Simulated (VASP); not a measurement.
CeSb2Au:

```
Au Ce Sb
1.0
     4.44389    0.00000    0.00000
     0.00000    4.44389    0.00000
     0.00000    0.00000   10.25481
Au Ce Sb
2 2 4
Direct
  0.00000 0.00000 0.50000
  0.50000 0.50000 0.50000
  0.50000 0.00000 0.24635
  0.00000 0.50000 0.75365
  0.50000 0.00000 0.67702
  0.00000 0.50000 0.32298
  0.00000 0.00000 0.00000
  0.50000 0.50000 0.00000
```

The cell is a database's computed one.

| Quantity | Value |
| --- | --- |
| Program | VASP 6.6.1 |
| Task | single point |
| Functional | PBE |
| Potentials or basis | VASP PAW PBE potentials, release 64 (Au, Ce, Sb) |
| Cutoff | 520 eV |
| k mesh | 6 × 6 × 3 |
| Occupations | fermi-dirac, width 0.05 eV |
| Spin | collinear spin, ferromagnetic start |
| Starting moments | [0.0, 0.0, 1.0, 1.0, 0.0, 0.0, 0.0, 0.0] μB |

On this cell: pressure 0.2 GPa; largest force 0.328 eV/Å; net moment 1.31 μB per cell; site moments Au -0.01; Ce +0.65; Sb -0.02, -0.01 μB; band gap on the k mesh none (metal or under the smearing width).

The same run follows on a disturbed copy (atoms moved at random, drawn with an rms of 0.05 Å):

```
Au Ce Sb
1.0
     4.44389    0.00000    0.00000
     0.00000    4.44389    0.00000
     0.00000    0.00000   10.25481
Au Ce Sb
2 2 4
Direct
  0.99582 0.00424 0.50239
  0.51066 0.50101 0.49813
  0.49647 0.99740 0.24496
  0.00530 0.50285 0.75239
  0.49596 0.99847 0.67589
  0.00592 0.50096 0.32291
  0.99232 0.00326 0.99903
  0.50656 0.50118 0.99919
```

Question: What does the disturbed cell give?

Answer: The energy (extrapolated to zero smearing) moves by +2.6 meV/atom; pressure 0.3 GPa; largest force 0.400 eV/Å; net moment 1.32 μB per cell; site moments Au -0.01; Ce +0.65; Sb -0.02, -0.01 μB; band gap on the k mesh none (metal or under the smearing width).

Forces on the atoms (eV/Å):
```
Au   0.047 -0.029 -0.113
Au  -0.088 -0.014  0.016
Ce   0.150  0.092 -0.035
Ce  -0.153 -0.074  0.116
Sb   0.120  0.085  0.372
Sb  -0.093 -0.035 -0.337
Sb   0.163 -0.027 -0.008
Sb  -0.145  0.002 -0.011
```

Stress tensor (GPa, compression positive):
```
 0.70  0.01 -0.32
 0.01  0.61 -0.07
-0.32 -0.07 -0.36
```

Caveats: the magnetic or orbital state may not be the lowest; without U or exact exchange the f levels are misplaced, which can close gaps and shift moments and volumes.

Run times: of two timed runs behind this (PBE single point; inputs of 8 atoms), the shorter needed 6 min of wall time and the longer 21 min, on one MPI rank of AMD EPYC 9R45 (Zen 5). Launch command: `mpirun -np 1 vasp_std > vasp.out`. The hosts were shared, so the times are rough.
